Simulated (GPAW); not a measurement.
GaP:

```
Ga P
1.0
     0.00000    2.72525    2.72525
     2.72525    0.00000    2.72525
     2.72525    2.72525    0.00000
Ga P
1 1
Cartesian
  0.0000 0.0000 0.0000
  4.0879 4.0879 4.0879
```

- Program: GPAW 26.7.0
- Task: relaxation of cell and atoms
- Functional: RPBE
- Dispersion: D3(BJ)
- Potentials or basis: the program's PAW data sets (release 1.2.1) made for this functional
- Cutoff: 600 eV
- Basis: pw
- k mesh: 8 × 8 × 8
- Occupations: fermi-dirac, width 0.05 eV
- Spin: no spin polarisation

At the start: pressure -4.8 GPa; volume 20.24 Å³/atom.

Question: Where does the relaxation end?

Answer: Over 4 steps the energy falls by 16.5 meV/atom and the volume is 19.18 Å³/atom (-5.3 %); space group F-43m (No. 216, to 0.05 Å).

Step by step:
| step | energy change (eV) | largest force (eV/Å) | pressure (GPa) | volume (Å³) |
| --- | --- | --- | --- | --- |
| 1 | 0.0000 | 0.0000 | -4.76 | 40.48 |
| 2 | -0.0137 | 0.0000 | -3.73 | 39.96 |
| 3 | -0.0330 | 0.0000 | 0.28 | 38.24 |
| 4 | -0.0331 | 0.0000 | -0.01 | 38.35 |

Final structure:
```cif
data_structure
_symmetry_space_group_name_H-M 'P 1'
_symmetry_Int_Tables_number 1
_cell_length_a 3.7853
_cell_length_b 3.7853
_cell_length_c 3.7853
_cell_angle_alpha 60.000
_cell_angle_beta 60.000
_cell_angle_gamma 60.000
_cell_volume 38.35
loop_
_atom_site_label
_atom_site_type_symbol
_atom_site_fract_x
_atom_site_fract_y
_atom_site_fract_z
_atom_site_occupancy
Ga1 Ga 0.00000 0.00000 0.00000 1
P1 P 0.75000 0.75000 0.75000 1
```

Caveat: the data sets keep Ga 3d, Li 1s and Be 1s frozen, and some such compounds lay over 1.5 % in volume off other programs; the real-space grid changes only in steps as the cell moves.

The RPBE+D3(BJ) cell relaxation behind this (2 atoms in its input) took 38 s on one thread of Arm Neoverse V1. The host was shared, so the time is rough.
